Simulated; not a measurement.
## GaN: the effect of functional

Crystal: GaN.

```xyz
2
Lattice="0.0000 2.1633 2.1633 2.1633 0.0000 2.1633 2.1633 2.1633 0.0000" Properties=species:S:1:pos:R:3 pbc="T T T"
Ga    0.0000    0.0000    0.0000
N     2.1633    2.1633    2.1633
```

Measurements of this composition are mostly on another form, of space group No. 186.

The cell isn't the ideal one: volume scaled by 1.04.

Alike in all runs:

```yaml
Program: an electronic-structure code
Task: single point
Potentials_or_basis: all-electron LAPW, scalar-relativistic
Basis_error_allowed: 0.001 eV/atom
k_mesh: 11 × 11 × 11
Occupations: fermi-dirac, width 0.05 eV
Spin: no spin polarisation
```

| functional | cutoff | gap on the mesh (eV) | pressure (GPa) |
| --- | --- | --- | --- |
| LDA | 338 eV (chosen from the basis error) | 0.11 | -19.8 |
| PBEsol | 337 eV (chosen from the basis error) | 0.25 | -14.6 |
| r2SCAN | 337 eV (chosen from the basis error) | ? | ? |

What does the run with functional r2SCAN give?

gap on the mesh 0.81 eV; pressure -15.6 GPa.

Caveats: an odd mesh through Γ misses points on the zone boundary, where band edges often lie.

Wall-clock times with 2 atoms in the input: LDA single point, 10 s; PBEsol single point, 10 s; r2SCAN single point, 15 s. They ran on one thread of Arm Neoverse V1. This isn't a like-for-like benchmark. The hosts were shared with other jobs. The program was a development build.
